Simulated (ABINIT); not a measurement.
CuPt:

```
Pt Cu
1.0
     1.36230    0.78652    4.24445
    -1.36230    0.78652    4.24445
     0.00000   -1.57305    4.24445
Pt Cu
1 1
Direct
  0.50000 0.50000 0.50000
  0.00000 0.00000 0.00000
```

The cell comes from a database or a generator and needn't be the stable form of this composition.

```yaml
Program: ABINIT 10.8.3 (patched build)
Task: relaxation of cell and atoms
Functional: LDA
Potentials_or_basis: JTH PAW LDA v2.0
Cutoff: 707 eV
k_mesh: 9 × 9 × 9
Occupations: fermi-dirac, width 0.05 eV
Spin: no spin polarisation
```

At the start: pressure -9.7 GPa; volume 13.64 Å³/atom.

Question: How do energy, volume and symmetry change on relaxing?

Answer: Over 6 steps the energy falls by 19.3 meV/atom and the volume is 13.07 Å³/atom (-4.2 %); space group R-3m (No. 166, to 0.05 Å).

The path:
```tsv
step	energy change (eV)	largest force (eV/Å)	pressure (GPa)	volume (Å³)
1	0.0000	0.0000	-9.72	27.29
2	-0.0340	0.0000	-3.24	26.48
3	-0.0382	0.0000	0.41	26.09
4	-0.0383	0.0000	0.14	26.12
5	-0.0385	0.0000	-0.08	26.15
6	-0.0385	0.0000	-0.02	26.14
```

Final structure:
```
Pt Cu
1.0
     1.33809    0.77254    4.21528
    -1.33809    0.77254    4.21528
     0.00000   -1.54509    4.21528
Pt Cu
1 1
Cartesian
  0.0000 0.0000 6.3229
  0.0000 0.0000 0.0000
```

The LDA cell relaxation behind this (2 atoms in its input) took 25 min of wall time on one thread of Arm Neoverse V2. Launch command: `abinit run.abi > log 2>&1`. The host was shared with other jobs.
